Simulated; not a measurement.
# Mg (P6_3/mmc): notebook

Aim: see how the results for Mg move with the level of theory and the settings. Levels: revPBE-LDA, PBE+D3(BJ), PBE. Tasks: single point, atomic charges, relaxation of cell and atoms.

Everything below comes from runs of the program. Logs are shortened: lines on timing, memory, paths and dates and some standing lists are left out, and cuts for length are marked.

## (1) The crystal as given

The structure is hexagonal, space group P6_3/mmc (No. 194). The conventional cell has a = 3.209 Å, b = 3.209 Å, c = 5.210 Å, α = 90.00°, β = 90.00°, γ = 120.00°. Around Mg (site symmetry -6m2) lie 12 Mg at 3.20 to 3.21 Å.

## (2) Single point, revPBE-LDA, non-collinear spin, antiferromagnetic start

Contents of input.yaml:

```yaml
crystal:
  lattice:
    - [3.2093, 0.0, 0.0]
    - [-1.60465, 2.7793353284, 0.0]
    - [0.0, 0.0, 5.2103]
  atoms:
    - { symbol: Mg, position: [0.6666666667, 0.3333333333, 0.75], spin: 0.5, spin_axis: [0.0, 0.0, 1.0] }
    - { symbol: Mg, position: [0.3333333333, 0.6666666667, 0.25], spin: 0.5, spin_axis: [0.0, 0.0, -1.0] }
kpoints:
  mp_grid: { grid: [8, 8, 4] }
scf:
  occupations: { method: fermi_dirac, width: 0.01 }
hamiltonian:
  xc: { exchange: revpbe, correlation: lda }
  pseudopotentials:
    kind: all_electron
    lapw: { basis_error: 0.002 }
    relativity: none
magnetization:
  noncollinear: true
output:
  forces: true
  stress: true
  eigenvalues: true
```

Potentials or basis: all-electron LAPW, non-relativistic.

The run is started by

```sh
$ dft run input.yaml --threads 1 --pin off --max-ram 2560MiB --backend cpu --events-out ev --progress --plain --runs-dir out
```

The program printed:

```text
Warning: RAYON_NUM_THREADS=1 ignored (pool sized by the plan → 1); use --threads N
LAPW: plane waves up to 4.918 Å⁻¹, error target 2.0e-3 eV per atom; Mg in spheres of 1.598 Å, 10 of its electrons in bands, Dirac shells [] (how accurate: hamiltonian.pseudopotentials.lapw.basis_error, Limitations)
Engine: dft, x86_64-unknown-linux-gnu
Pseudopotentials: kind: all_electron
Pseudopotential: Mg, LAPW, valence charge 10, lapw/all_electron/none/Mg, Schrödinger's equation, point nucleus
Functional definition: unnamed
  exchange = pbe_x(kappa = 1.245)
  correlation = pw_c
this run first makes a single point of its starting geometry on two collinear spin channels, or without spin where it has no moments, for its own SCFs to start from. `scf.lower_state_search: off` leaves that single point out
Crystal: 2 atoms, lattice volume = 46.474 Å³
Basis set: ecut = 92.1533154029959 eV, 99 PW (Γ), exchange–correlation at level 2
Bands: 15, of which v1, the nominal top of the filled ones, is band 10 counted from 1 (9 counted from 0)
Symmetry: 12 space group operations
Space group: P-6m2 (ITA 187), of the structure as read, at distance tolerance 3.6e-5 Å
Magnetic group: BNS 194.267 (UNI 1497), of the structure as read, at distance tolerance 3.6e-5 Å
k-points: 30 of 256 (time reversal used)
Non-local potential: Mg, projectors of the file, none
Initial density: superposition of atomic densities (chi_scale 0.1, normalization cell)
Starting moments: Σ|m| = 1 μB on 2 of 2 sites
Starting magnetic order: antiferromagnet; an inversion exchanges its spin sublattices: spin-degenerate at every k-point
Initial wavefunctions: plane waves of lowest kinetic energy (no species holds an atomic orbital)
Functional: x = revpbe(κ = 1.245, μ = 0.2195149727645171), c = lda
iter 1 solved again at ethr=9.89e-5 eV; its pass at ethr=1.00e-1 eV (dr2=1.98e-2 eV) is discarded
SCF iter   1: F=—  HF=-10913.557069 eV  |F-HF|=—  |Δ(HF+E_count)|=         —  Δρ=6.09e-3 (↑6.09e-3 ↓6.09e-3)  dr2=1.98e-2  dr2_m=1.05e-2  M=-0.000 μB ∫|m|=0.181 μB  β_m=0.30  ethr=9.89e-5  ⟨swp⟩=3.7  Hψ=6732  notcnv=0
preconditioner: auto → none  [insulator: Δε(μ)=0.270 eV  Ē_g=7.607 eV  σ=0.010 eV  W_gap=0.85  n_scr=8 (ndim 8)  ℏωp=10.9 eV  f_vac=0.000  D(μ)=0.68/eV (n_scr^D=2)  ε∞_Penn≈3.1]
SCF iter   2: F=—  HF=-10913.603961 eV  |F-HF|=—  |Δ(HF+E_count)|=   4.69e-2  Δρ=4.75e-3 (↑4.75e-3 ↓4.75e-3)  dr2=1.13e-2  dr2_m=6.64e-3  M=0.000 μB ∫|m|=0.140 μB  β_m=0.30  ethr=9.89e-5  ⟨swp⟩=3.0  Hψ=3018  notcnv=0
iter 3 solved again at ethr=8.86e-7 eV; its pass at ethr=5.65e-5 eV (dr2=1.77e-4 eV) is discarded
SCF iter   3: F=—  HF=-10913.649782 eV  |F-HF|=—  |Δ(HF+E_count)|=   4.58e-2  Δρ=3.16e-3 (↑3.16e-3 ↓3.16e-3)  dr2=1.77e-4  dr2_m=4.22e-3  M=-0.000 μB ∫|m|=0.107 μB  β_m=0.30  ethr=8.86e-7  ⟨swp⟩=2.0  Hψ=5036  notcnv=0
SCF iter   4: F=—  HF=-10913.659000 eV  |F-HF|=—  |Δ(HF+E_count)|=   9.22e-3  Δρ=2.47e-3 (↑2.47e-3 ↓2.47e-3)  dr2=7.05e-5  dr2_m=2.58e-3  M=-0.000 μB ∫|m|=0.085 μB  β_m=0.30  ethr=8.86e-7  ⟨swp⟩=3.0  Hψ=3044  notcnv=0
SCF iter   5: F=—  HF=-10913.664885 eV  |F-HF|=—  |Δ(HF+E_count)|=   5.88e-3  Δρ=1.93e-3 (↑1.93e-3 ↓1.93e-3)  dr2=1.27e-5  dr2_m=1.58e-3  M=-0.000 μB ∫|m|=0.067 μB  β_m=0.30  ethr=3.53e-7  ⟨swp⟩=3.0  Hψ=3002  notcnv=0
SCF iter   6: F=—  HF=-10913.668485 eV  |F-HF|=—  |Δ(HF+E_count)|=   3.60e-3  Δρ=1.51e-3 (↑1.51e-3 ↓1.51e-3)  dr2=1.70e-7  dr2_m=9.72e-4  M=-0.000 μB ∫|m|=0.053 μB  β_m=0.30  ethr=6.33e-8  ⟨swp⟩=3.1  Hψ=2988  notcnv=0
SCF iter   7: F=—  HF=-10913.670726 eV  |F-HF|=—  |Δ(HF+E_count)|=   2.24e-3  Δρ=1.19e-3 (↑1.19e-3 ↓1.19e-3)  dr2=1.06e-7  dr2_m=5.99e-4  M=-0.000 μB ∫|m|=0.042 μB  β_m=0.30  ethr=8.51e-10  ⟨swp⟩=4.1  Hψ=3048  notcnv=0
Mixer restart at iter 7: flushing history
spin-set hold released at iteration 7 (site moments contracting): the magnetisation degrees of freedom join the quasi-Newton model from the next iteration; the mixer history was flushed
SCF iter   8: F=—  HF=-10913.672125 eV  |F-HF|=—  |Δ(HF+E_count)|=   1.40e-3  Δρ=9.31e-4 (↑9.31e-4 ↓9.31e-4)  dr2=8.86e-8  dr2_m=3.70e-4  M=-0.000 μB ∫|m|=0.034 μB  β_m=0.62  ethr=5.31e-10  ⟨swp⟩=4.1  Hψ=2998  notcnv=0
SCF iter   9: F=—  HF=-10913.674453 eV  |F-HF|=—  |Δ(HF+E_count)|=   2.33e-3  Δρ=7.84e-5 (↑7.84e-5 ↓7.84e-5)  dr2=2.06e-10  dr2_m=2.62e-6  M=-0.000 μB ∫|m|=0.003 μB  β_m=0.82  ethr=4.43e-10  ⟨swp⟩=5.0  Hψ=3686  notcnv=0
SCF iter  10: F=—  HF=-10913.674478 eV  |F-HF|=—  |Δ(HF+E_count)|=   2.49e-5  Δρ=2.14e-5 (↑2.14e-5 ↓2.14e-5)  dr2=7.29e-11  dr2_m=1.95e-7  M=-0.000 μB ∫|m|=0.001 μB  β_m=0.91  ethr=1.03e-12  ⟨swp⟩=5.7  Hψ=3929  notcnv=0
SCF iter  11: F=—  HF=-10913.674481 eV  |F-HF|=—  |Δ(HF+E_count)|=   2.76e-6  Δρ=4.12e-6 (↑4.12e-6 ↓4.12e-6)  dr2=1.27e-12  dr2_m=7.21e-9  M=-0.000 μB ∫|m|=0.000 μB  β_m=0.96  ethr=1.01e-12 (applied; sched 1.00e-12)  ⟨swp⟩=5.2  Hψ=3694  notcnv=0
SCF iter  12: F=—  HF=-10913.674481 eV  |F-HF|=—  |Δ(HF+E_count)|=   9.40e-8  Δρ=5.73e-7 (↑5.73e-7 ↓5.73e-7)  dr2=7.26e-13  dr2_m=1.40e-10  M=-0.000 μB ∫|m|=0.000 μB  β_m=0.90  ethr=1.00e-12  ⟨swp⟩=4.3  Hψ=3116  notcnv=0
SCF iter  13: F=—  HF=-10913.674481 eV  |F-HF|=—  |Δ(HF+E_count)|=   6.89e-9  Δρ=1.89e-7 (↑1.89e-7 ↓1.89e-7)  dr2=6.53e-14  dr2_m=1.52e-11  M=0.000 μB ∫|m|=0.000 μB  β_m=0.89  ethr=1.00e-12  ⟨swp⟩=3.0  Hψ=2652  notcnv=0
SCF iter  14: F=-10913.674481 eV  HF=-10913.674481 eV  |F-HF|=0.00e0  |Δ(HF+E_count)|=   1.60e-9  Δρ=4.86e-8 (↑4.86e-8 ↓4.86e-8)  dr2=8.34e-15  dr2_m=1.00e-12  M=0.000 μB ∫|m|=0.000 μB  ethr=1.00e-12  ⟨swp⟩=3.0  Hψ=2652  notcnv=0
SCF 1 converged in 14 iterations: F = -10913.674481 eV  dr2 = 8.34e-15
this run first made a single point of its starting geometry. This run's own SCFs start from that state's density.
Bands: 28, of which v1, the nominal top of the filled ones, is band 20 counted from 1 (19 counted from 0)
Symmetry: 24 space group operations + 24 with time reversal
Moments: of one size on atoms that these operations exchange, one fixing the others by the rotation that the starting moments gave each, and all in one plane where the starting moments lie in one or along one axis (crystal.symmetry.detect: false holds none)
k-points: 30 of 256
Initial density: read from a saved state, or passed on in memory by an earlier SCF of this step, an earlier step, the calling program or the single point that the run made first
Stability of the state it starts from, as read at its close in the collinear treatment: not read negative (Ritz values of 1 − χ₀K, real part plus size of imaginary part, from 0.56 to 0.61, by its mixing steps under the symmetry group of the SCF that read it); its run was given moments
Starting moments: Σ|m| = 1 μB on 2 of 2 sites; this step starts from the density that it was given
iter 1 solved again at ethr=6.54e-9 eV; its pass at ethr=1.00e-1 eV (dr2=1.31e-6 eV) is discarded
SCF iter   1: F=—  HF=-10913.674481 eV  |F-HF|=—  |Δ(HF+E_count)|=         —  Δρ=9.65e-8  dr2=3.23e-13  dr2_m=9.91e-13  ethr=6.54e-9  |M|=5.70e-24 ∫|m|=2.11e-6 μB  β_m=0.30  ⟨swp⟩=8.5  Hψ=8678  notcnv=0
eigensolver tolerance schedule: the retry pair's looser diagonalisation over-reported the residual by 4046387.75 of it (diagonalisation noise at 0.36 of the residual, at the tolerance the schedule requests for it); recorded, not acted on — ethr = c·dr2/N_el stays at c = 1.0e-1
preconditioner: auto → none  [insulator: Δε(μ)=0.343 eV  Ē_g=6.877 eV  σ=0.010 eV  W_gap=0.83  n_scr=8 (ndim 8)  ℏωp=10.9 eV  f_vac=0.000  D(μ)=0.65/eV (n_scr^D=2)  ε∞_Penn≈3.5]
SCF iter   2: F=-10913.674481 eV  HF=-10913.674481 eV  |F-HF|=1.82e-12  |Δ(HF+E_count)|=   1.75e-9  Δρ=7.83e-8  dr2=3.25e-14  dr2_m=6.53e-13  ethr=1.86e-12 (applied; sched 1.00e-12)  |M|=2.29e-22 ∫|m|=1.69e-6 μB  ⟨swp⟩=4.0  Hψ=3272  notcnv=0
SCF 2 converged in 2 iterations: F = -10913.674481 eV  dr2 = 3.25e-14
WARN: the starting moments were not kept: the SCF closed with an absolute magnetisation of 1.6e-6 μB, where they sum to 1 μB in size (2 sites). That is at most 0.1 of that sum. Measured as dr2_m measures the in/out step, that magnetisation stands 2.2e-13 eV from none, at or under the dr2_threshold of 1.0e-7 eV: it is no larger than a step whose dr2_m would equal this threshold. The system may hold no moment; this SCF shows only that its start led to no more than that. This SCF took its magnetisation from a saved state (the deck's checkpoint.read, a session's seed or a resume), or from the single point or search that the run made first, and not from the starting moments. Where the run's atoms have moved since that state, how it is taken is a key of its own (checkpoint.density_extrapolation: follow_atoms, where typed, takes the whole of its magnetisation to them with its atoms, but for some exceptions; the density_extrapolation keyword of a session's seed is the same key). To be rid of a resumed run's state, run its deck in a fresh run directory. To be rid of the state of a single point that the run made first, give starting moments in the input or, where a deck that gives them still makes one, type scf.lower_state_search: off. To try another start, run it without that state.
SCF converged after 2 iterations
Stability not checked: this state was not tested for a lower state beside it, because this non-collinear magnet's GGA is evaluated by the locally collinear projection, under which the energy is not smooth in the magnetisation (locally_collinear_gga; see scf.lower_state_search)
Magnetization: |M| = 0.0000 μB,  M = (-0.0000, -0.0000, +0.0000) μB
Absolute magnetization: 0.0000 μB (∫|m|)
Moment direction: held on its axis by an average over the rotations of spin about it
  site 0: m = (-0.0000, -0.0000, +0.0000) μB, |m| = 0.0000 μB  (R = 1.60 Å)
  site 1: m = (+0.0000, -0.0000, -0.0000) μB, |m| = 0.0000 μB  (R = 1.60 Å)
Free energy (F): -10913.674481 eV
Harris-Foulkes:  -10913.674481 eV  (|F-HF|=1.82e-12)
Internal energy: -10913.674270 eV  (E = F + TS)
E sigma→0 (E₀):  -10913.674375 eV
Entropy (-TS):   -0.000211 eV (-0.106 meV/atom)
Fermi energy:    5.315170 eV
--- Per-component energies (eV) ---
  E_band       = -729.071493
  E_kinetic    = 10882.002215
  E_xc         = -922.713140
  E_electrostatic = -20872.963345  (all electrons and nuclei)
  E_smearing   = -0.000211  (= −TS)
  E_closure    = 0.000000  (closes the sum)
  E_atoms      = -10912.531782  (free atoms, spherical and without spin; not in F)
  Σ components = -10913.674481   (vs F -10913.674481, Δ=0.00e0)
  Basis errors (estimates in eV, not in F): energy 5.4e-4 per atom: plane waves 4.9e-4 (3.3e-4 summed), levels above the bands 8.2e-233, relativity 0.0e0, radial functions 5.0e-5, core shells 6.4e-14; eigenvalues (radial functions only) 8.7e-6; not estimated: angular momenta, meshes, grids; target (lapw.basis_error) 2.0e-3; muffin-tin radii Mg 1.598 Å
--- Forces (eV/Å), atoms counted from 1 ---
  atom   1  Mg     0.00000000    -0.00000000     0.00000000
  atom   2  Mg     0.00000000     0.00000000     0.00000000
  max |Σ_I F_I| component: 0.00e0 eV/Å
--- Stress (GPa, compression-positive) ---
        1.117806       0.000000       0.000000
        0.000000       1.117806       0.000000
        0.000000       0.000000       2.196420
  P = ⅓ Tr σ = 1.4773 GPa (14.773 kbar)
--- Band table (eV; the first three rows and the last of 30) ---
  k-point 0: bands = ["-70.9398", "-70.9398", "-70.9371", "-70.9371", "-38.0319", "-38.0319", "-38.0026", "-38.0026", "-37.9999", "-37.9999", "-37.9999", "-37.9999", "-37.9955", "-37.9955", "-37.9955", "-37.9955", "-1.4450", "-1.4450", "3.7906", "3.7906", "4.1530", "4.1530", "16.2983", "16.2983", "16.2983", "16.2983", "16.3340", "16.3340"]
  k-point 1: bands = ["-70.9394", "-70.9394", "-70.9375", "-70.9375", "-38.0276", "-38.0276", "-38.0069", "-38.0069", "-37.9993", "-37.9993", "-37.9993", "-37.9993", "-37.9961", "-37.9961", "-37.9961", "-37.9961", "-1.0979", "-1.0979", "1.6315", "1.6315", "6.9132", "6.9132", "14.3460", "14.3460", "16.5650", "16.5650", "16.5650", "16.5650"]
  k-point 2: bands = ["-70.9384", "-70.9384", "-70.9384", "-70.9384", "-38.0173", "-38.0173", "-38.0173", "-38.0173", "-37.9977", "-37.9977", "-37.9977", "-37.9977", "-37.9977", "-37.9977", "-37.9977", "-37.9977", "-0.0646", "-0.0646", "-0.0646", "-0.0646", "10.4052", "10.4052", "10.4052", "10.4052", "17.0109", "17.0109", "17.0109", "17.0109"]
  k-point 29: bands = ["-70.9365", "-70.9365", "-70.9365", "-70.9365", "-38.0225", "-38.0225", "-38.0225", "-38.0225", "-38.0118", "-38.0118", "-38.0118", "-38.0118", "-38.0051", "-38.0051", "-38.0051", "-38.0051", "5.1310", "5.1310", "5.1310", "5.1310", "5.8353", "5.8353", "5.8353", "5.8353", "7.9702", "7.9702", "7.9702", "7.9702"]
```

Wall time 12 s (1 thread of Intel Xeon Platinum 8488C (Sapphire Rapids), shared host); peak memory 0.37 GiB.

What came out:

| Property | Result |
| --- | --- |
| Free energy | -10913.6745 eV |
| Pressure | 1.5 GPa |
| Band gap on the k mesh | none (metal or under the smearing width) |
| Net moment | 0.00 μB per cell |
| Absolute moment | 0.00 μB per cell |

Moments on the atoms (μB; x, y, z):
```
Mg  0.00 0.00 0.00
Mg  0.00 0.00 0.00
```

Caveat: the k mesh is thin for a metal, which can move the energy by tens of meV per atom; the starting moments weren't kept.

(Continued in part 2 of 2.)
